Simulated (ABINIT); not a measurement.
Mg2Ge in ABINIT: the effect of functional

Crystal: Mg2Ge.

```
CELL_PARAMETERS angstrom
0.00000 3.18900 3.18900
3.18900 0.00000 3.18900
3.18900 3.18900 0.00000
ATOMIC_POSITIONS crystal
Ge 0.00000 0.00000 0.00000
Mg 0.75000 0.75000 0.75000
Mg 0.25000 0.25000 0.25000
```

Alike in all runs:

* Program: ABINIT 10.8.3 (patched build)
* Task: equation of state
* Potentials or basis: JTH PAW PBE v2.0
* Cutoff: 707 eV
* k mesh: 7 × 7 × 7
* Occupations: fermi-dirac, width 0.05 eV
* Spin: no spin polarisation

Problem. One run gave: V0 of scaled cells 22.63 Å³/atom; B0 45 GPa. Which functional did it use?
A. RPBE
B. BLYP
C. LDA
D. PBE
E. PBEsol

Solution. B.

```tsv
functional	V0 of scaled cells (Å³/atom)	B0 (GPa)
PBE	22.06	50
LDA	20.75	57
PBEsol	21.47	53
RPBE	22.69	47
BLYP	22.63	45
AM05	21.54	52
```

Caveats: pressures at fixed basis lie under the slope of the energies; the PAW data sets were made with another functional, which shifts forces and pressure a little (some runs).

Cost: 6 timed runs behind this (inputs of 3 atoms) needed 4.7 to 5.8 min of wall time each (median 5.3 min), on one thread of Arm Neoverse V1. The hosts were shared, so the times are rough.
